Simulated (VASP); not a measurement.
A run of VASP 6.6.1 is set up as follows.

The input INCAR:

```
ALGO = Normal
EDIFF = 1E-6
ENCUT = 520
GGA = PE
ISIF = 2
ISMEAR = -1
ISPIN = 2
LASPH = True
LCHARG = True
LDAU = True
LDAUJ = 0 0 0
LDAUL = 2 -1 -1
LDAUPRINT = 1
LDAUTYPE = 2
LDAUU = 3.9 0 0
LELF = True
LMAXMIX = 4
LORBIT = 11
LREAL = False
LVHAR = True
LWAVE = False
MAGMOM = 7 0 0 0 0
NBANDS = 26
NELM = 150
NUPDOWN = 7.0
PREC = Accurate
SIGMA = 0.1
```

File KPOINTS:

```
k-points
0
Gamma
  8 8 5
```

Contents of POSCAR:

```
MnH2O2
1.0
    3.2499988900      0.0000000000      0.0000000000
   -1.6249994500      2.8145816000      0.0000000000
    0.0000000000      0.0000000000      4.4800000000
Mn O H
1 2 2
Direct
    0.0000000000      0.0000000000      0.0000000000
    0.3333333300      0.6666666700      0.2260000000
    0.6666666700      0.3333333300      0.7740000000
    0.3333333300      0.6666666700      0.4460000000
    0.6666666700      0.3333333300      0.5540000000
```

Potentials or basis: VASP PAW PBE potentials, release 64 (Mn_pv, O, H).

Command:

```console
$ cat potpaw_PBE.64/Mn_pv/POTCAR potpaw_PBE.64/O/POTCAR potpaw_PBE.64/H/POTCAR > POTCAR
$ mpirun -np 1 vasp_std > vasp.out
```

Q: Estimate the pressure.

A: 39.7 GPa.

Q: What does it give for the largest force?

A: 1.825 eV/Å.

Forces on the atoms (eV/Å):
```
Mn   0.000  0.000  0.000
O    0.000  0.000 -1.590
O    0.000  0.000  1.590
H    0.000  0.000  1.825
H    0.000  0.000 -1.825
```

Caveat: the pressure on the cell as given is tens of GPa; the total moment is fixed, so each spin has its own Fermi level; a cell with one magnetic atom can't hold antiferromagnetic order, which such compounds often take; forces of over 1 eV/Å show positions far from the minimum, so gaps and moduli don't describe the material at rest. The state reached can hang on the start; a lower one may exist.

Cost: the PBE+U single point behind this (5 atoms in its input) needed 40 s of wall time on one MPI rank of Intel Xeon Platinum 8488C (Sapphire Rapids). The host was shared with other jobs, which can slow a run.
